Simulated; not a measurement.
# TaMoW (Fmm2): reference runs, part 2 of 2

Earlier steps stand in the parts before.

**3. Single point, PBEsol (atoms moved at random, drawn with an rms of 0.05 Å)**

File input.yaml:

```yaml
crystal:
  lattice:
    - [0.0, 2.28605429, 6.74685179]
    - [1.60194805, 0.0, 6.74685179]
    - [1.60194805, 2.28605429, 0.0]
  atoms:
    - { symbol: W, position: [0.344863, 0.326763, 0.657717] }
    - { symbol: Ta, position: [0.671748, 0.661644, 0.322363] }
    - { symbol: Mo, position: [0.98016, 1.012232, -0.000454] }
kpoints:
  mp_grid: { grid: [10, 10, 10] }
scf:
  occupations: { method: fermi_dirac, width: 0.05 }
hamiltonian:
  xc: pbesol
  pseudopotentials: { kind: all_electron, lapw: { basis_error: 0.001 } }
output:
  forces: true
  stress: true
  eigenvalues: true
  populations: true
```

Potentials or basis: all-electron LAPW, scalar-relativistic.

On the command line:

```bash
$ dft run input.yaml --threads 2 --pin off --max-ram 8192MiB --backend cpu --events-out ev --progress --plain --runs-dir out
```

The log of the run:

```text
Warning: RAYON_NUM_THREADS=2 ignored (pool sized by the plan → 2); use --threads N
W: projections on atomic orbitals take those of the free atom 1s2 2s2 2p6 3s2 3p6 3d10 4s2 4p6 4d10 4f14 5s2 5p6 5d4 6s2, of charge +0.00 (hamiltonian.pseudopotentials.projection_atoms)
Ta: projections on atomic orbitals take those of the free atom 1s2 2s2 2p6 3s2 3p6 3d10 4s2 4p6 4d10 4f14 5s2 5p6 5d3 6s2, of charge +0.00 (hamiltonian.pseudopotentials.projection_atoms)
Mo: projections on atomic orbitals take those of the free atom 1s2 2s2 2p6 3s2 3p6 3d10 4s2 4p6 4d5 5s1, of charge +0.00 (hamiltonian.pseudopotentials.projection_atoms)
LAPW: plane waves up to 8.608 Å⁻¹, error target 1.0e-3 eV per atom; small_component_spin mean_spin; Mo in spheres of 1.290 Å, 30 of its electrons in bands, Dirac shells []; Ta in spheres of 1.390 Å, 43 of its electrons in bands, Dirac shells []; W in spheres of 1.377 Å, 44 of its electrons in bands, Dirac shells [] (how accurate: hamiltonian.pseudopotentials.lapw.basis_error, Limitations)
Engine: dft, aarch64-unknown-linux-gnu
Pseudopotentials: kind: all_electron
Pseudopotential: W, LAPW, valence charge 44, lapw/all_electron/scalar/gaussian/W, Koelling and Harmon's equation, gaussian nucleus
Pseudopotential: Ta, LAPW, valence charge 43, lapw/all_electron/scalar/gaussian/Ta, Koelling and Harmon's equation, gaussian nucleus
Pseudopotential: Mo, LAPW, valence charge 30, lapw/all_electron/scalar/gaussian/Mo, Koelling and Harmon's equation, gaussian nucleus
Functional definition: PBEsol
  exchange = pbesol_x
  correlation = pbesol_c
[... 53 lines left out ...]
--- Stress (GPa, compression-positive) ---
       -6.183131       0.035787      -0.179185
        0.035787      -5.638092       0.320993
       -0.179185       0.320993      -5.261646
  P = ⅓ Tr σ = -5.6943 GPa (-56.943 kbar)
--- Band table (eV; the first three rows and the last of 504) ---
  k-point 0: bands = ["-391.7373", "-391.7365", "-391.7277", "-368.5687", "-368.5602", "-368.5567", "-349.7681", "-349.7564", "-349.7411", "-207.0460", "-207.0384", "-207.0117", "-207.0043", "-207.0006", "-191.9403", "-191.9357", "-191.9183", "-191.9030", "-191.8942", "-190.3535", "-190.3497", "-190.3323", "-190.3263", "-190.3232", "-48.1428", "-41.6509", "-35.2012", "-12.4881", "-12.0907", "-11.8963", "-9.3898", "-8.9321", "-8.7611", "-8.1617", "-7.7484", "-7.5314", "-2.4031", "-2.3928", "-2.3890", "-2.3816", "-2.3764", "-2.3746", "-2.3315", "6.5633", "6.5690", "6.5750", "6.5901", "6.5935", "6.6026", "6.6563", "17.2282", "20.0256", "20.7461", "22.9066", "23.6415", "24.6990", "24.7405", "24.9357", "25.3385", "25.3479", "27.2779", "27.4292", "27.9009", "28.2390", "28.8989", "29.1828", "29.9316", "30.1589", "38.8305", "39.0821", "39.7787"]
  k-point 1: bands = ["-391.7373", "-391.7365", "-391.7277", "-368.5687", "-368.5602", "-368.5567", "-349.7681", "-349.7564", "-349.7411", "-207.0460", "-207.0384", "-207.0117", "-207.0043", "-207.0006", "-191.9403", "-191.9357", "-191.9183", "-191.9030", "-191.8942", "-190.3535", "-190.3497", "-190.3323", "-190.3263", "-190.3232", "-48.1376", "-41.6432", "-35.1914", "-12.4774", "-12.1400", "-11.9341", "-9.3705", "-8.9822", "-8.7989", "-8.1587", "-7.8120", "-7.5805", "-2.4016", "-2.3928", "-2.3901", "-2.3808", "-2.3771", "-2.3739", "-2.3335", "6.5673", "6.5703", "6.5771", "6.5900", "6.5922", "6.6003", "6.6512", "17.5830", "20.3441", "21.0417", "22.9302", "23.6596", "24.1892", "24.7074", "24.8378", "25.0205", "25.5231", "27.1112", "27.3215", "27.8427", "28.2572", "29.1110", "29.5277", "29.9304", "30.7049", "38.7530", "39.4016", "39.9201"]
  k-point 2: bands = ["-391.7373", "-391.7365", "-391.7277", "-368.5687", "-368.5602", "-368.5567", "-349.7681", "-349.7564", "-349.7411", "-207.0460", "-207.0384", "-207.0117", "-207.0043", "-207.0006", "-191.9403", "-191.9357", "-191.9183", "-191.9030", "-191.8942", "-190.3535", "-190.3497", "-190.3323", "-190.3263", "-190.3232", "-48.1240", "-41.6231", "-35.1657", "-12.4492", "-12.3146", "-11.9819", "-9.3285", "-9.1623", "-8.8420", "-8.1514", "-8.0407", "-7.6348", "-2.3997", "-2.3932", "-2.3912", "-2.3797", "-2.3780", "-2.3715", "-2.3378", "6.5707", "6.5760", "6.5849", "6.5876", "6.5922", "6.5945", "6.6403", "18.5410", "20.9905", "21.6613", "22.8861", "23.5036", "23.7395", "24.1481", "24.5287", "24.7668", "26.3487", "26.9139", "27.1863", "27.8271", "28.3137", "29.3534", "29.8814", "30.3984", "32.1362", "37.9042", "39.2949", "40.3430"]
  k-point 503: bands = ["-391.7373", "-391.7365", "-391.7277", "-368.5687", "-368.5602", "-368.5567", "-349.7681", "-349.7564", "-349.7411", "-207.0460", "-207.0384", "-207.0117", "-207.0043", "-207.0006", "-191.9403", "-191.9357", "-191.9183", "-191.9030", "-191.8942", "-190.3535", "-190.3497", "-190.3323", "-190.3263", "-190.3232", "-48.0883", "-41.5702", "-35.0977", "-12.8211", "-12.3738", "-12.0268", "-9.6965", "-9.2682", "-8.8863", "-8.6543", "-8.1058", "-7.6788", "-2.4099", "-2.3944", "-2.3899", "-2.3766", "-2.3746", "-2.3617", "-2.3451", "6.5621", "6.5681", "6.5709", "6.5942", "6.6101", "6.6142", "6.6291", "20.2425", "20.9880", "21.5146", "22.7870", "22.7958", "23.4858", "24.6921", "25.0336", "26.9960", "27.2158", "27.7124", "28.0969", "28.8185", "29.4781", "30.5210", "31.2382", "32.2347", "33.4698", "36.4079", "37.3227", "37.3946"]
--- Löwdin populations: 3 sites ---
  site symbol       q [e]
     0      W     73.8071
     1     Ta     72.9262
     2     Mo     42.0122
  spilling = 0.001347 (of n_electrons = 189.000000)
```

populations.tsv:

```text
# site	symbol	l	j	q
# orbitals = lowdin
# n_electrons = 189.000000
# spilling = 0.001347
# projection_atom_W: 1s2 2s2 2p6 3s2 3p6 3d10 4s2 4p6 4d10 4f14 5s2 5p6 5d4 6s2
# projection_atom_Ta: 1s2 2s2 2p6 3s2 3p6 3d10 4s2 4p6 4d10 4f14 5s2 5p6 5d3 6s2
# projection_atom_Mo: 1s2 2s2 2p6 3s2 3p6 3d10 4s2 4p6 4d5 5s1
0	W	0_1S	-	1.999999
0	W	0_2S	-	1.999978
0	W	0_3S	-	1.999730
0	W	0_4S	-	1.997227
0	W	0_5S	-	1.957994
0	W	0_6S	-	0.871218
0	W	1_2P	-	6.000000
0	W	1_3P	-	5.999998
0	W	1_4P	-	5.999905
0	W	1_5P	-	5.987195
0	W	2_3D	-	9.999999
0	W	2_4D	-	9.999957
0	W	2_5D	-	4.994470
0	W	3_4F	-	13.999456
1	Ta	0_1S	-	1.999999
1	Ta	0_2S	-	1.999977
1	Ta	0_3S	-	1.999717
1	Ta	0_4S	-	1.997067
1	Ta	0_5S	-	1.953944
1	Ta	0_6S	-	0.844061
1	Ta	1_2P	-	6.000000
1	Ta	1_3P	-	5.999997
1	Ta	1_4P	-	5.999878
1	Ta	1_5P	-	5.981104
1	Ta	2_3D	-	9.999999
1	Ta	2_4D	-	9.999951
1	Ta	2_5D	-	4.152097
1	Ta	3_4F	-	13.998360
2	Mo	0_1S	-	1.999996
2	Mo	0_2S	-	1.999826
2	Mo	0_3S	-	1.996942
2	Mo	0_4S	-	1.946182
2	Mo	0_5S	-	0.799194
2	Mo	1_2P	-	5.999999
2	Mo	1_3P	-	5.999915
2	Mo	1_4P	-	5.985756
2	Mo	2_3D	-	9.999973
2	Mo	2_4D	-	5.284416
```

It took 10 min on 2 threads of Arm Neoverse V2, shared host; peak memory 3.3 GiB.

Results:

| Quantity | Value |
| --- | --- |
| Free energy | -973636.9113 eV |
| Pressure | -5.7 GPa |
| Largest force | 0.507 eV/Å |
| Band gap on the k mesh | none (metal or under the smearing width) |

Forces on the atoms (eV/Å):
```
W    0.139 -0.293 -0.105
Ta   0.122 -0.035 -0.181
Mo  -0.261  0.328  0.286
```

Stress tensor (GPa, compression positive):
```
-6.18  0.04 -0.18
 0.04 -5.64  0.32
-0.18  0.32 -5.26
```

The run has no spin-orbit coupling, so splittings on Ta, W are missing.
